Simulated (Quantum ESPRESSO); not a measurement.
Crystal: TaC.

```
Ta C
1.0
     0.00000    2.22300    2.22300
     2.22300    0.00000    2.22300
     2.22300    2.22300    0.00000
Ta C
1 1
Cartesian
  0.0000 0.0000 0.0000
  2.2230 2.2230 2.2230
```

Base run:

| Property | Result |
| --- | --- |
| Program | Quantum ESPRESSO 7.5 |
| Functional | LDA |
| Potentials or basis | SSSP 1.3 efficiency PBE |
| Cutoff | 748 eV |
| Density cutoff | 5987 eV |
| k mesh | 10 × 10 × 10 |
| Occupations | fermi-dirac, width 0.05 eV |
| Spin | no spin polarisation |
| Hubbard terms | Ta d U = 2 eV |

Its results: band gap on the k mesh none (metal or under the smearing width); pressure -4.7 GPa.

The run is repeated on the same cell with these changes: hubbard terms from Ta d U = 2 eV to Ta d U = 1 eV. What comes out?

Band gap on the k mesh none (metal or under the smearing width); pressure -5.5 GPa.

Caveats: the potentials were made for another functional, which shifts forces and pressure; U without spin polarisation on a metal has little footing; the U is typed as a test and isn't derived for this compound.

Of two timed runs behind this (LDA+U single point; inputs of 2 atoms), the shorter needed 20 s of wall time and the longer 24 s, on one thread of Arm Neoverse V1. The hosts were shared, so the times are rough.
